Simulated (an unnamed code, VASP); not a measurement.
Cr: VASP beside the unnamed code

```
Cr
1.0
    -1.49963    1.49963    1.55731
     1.49963   -1.49963    1.55731
     1.49963    1.49963   -1.55731
Cr
1
Direct
  0.00000 0.00000 0.00000
```

Change from the starting cell: strain +0.040 along x and y, +0.080 along z, atoms carried along.

Alike in both runs: task single point; functional PBE; k mesh 24 × 24 × 24; occupations gaussian, width 0.15 eV; no spin polarisation.

|  | VASP | unnamed code |
| --- | --- | --- |
| version | VASP 6.6.1 | unnamed code |
| potentials or method | VASP PAW PBE potentials, release 64 (Cr_pv) | scalar-relativistic, plane waves, PAW |
| plane-wave cutoff (eV) | 520 | 420 |
| valence electrons in the cell | 12 | 14 |

```csv
,VASP,unnamed code,unnamed code less VASP
gap on the k mesh at the Fermi level (eV),none,none,-
pressure (GPa),-32.8,-32.7,+0.12
largest component of the traceless stress (GPa),5.26,5.31,+0.050
```

A gap of «none» marks a metal or a gap that the smearing closes. The two sets of potentials don't hold the same shells in valence.

Caveats: the cell as given lies far from equilibrium; so large a pressure means that the cell lies far from this level's equilibrium, or that cutoff or potentials fall short (VASP); the run has no spin polarisation. Spin polarisation is off, so any magnetic state and its effect on volume and gap are missing.

Run times:

- unnamed code: 6.2 s of wall time on 1 thread of an Arm Neoverse V2, started by `dft run input.yaml --threads 1 --pin off --max-ram 2560MiB --backend cpu --events-out ev --progress --plain --runs-dir out`.

Each run was timed once on a shared host, so it is rough. A time includes anything else that the run computed. The unnamed code was a development build. These times show the scale of the cost.
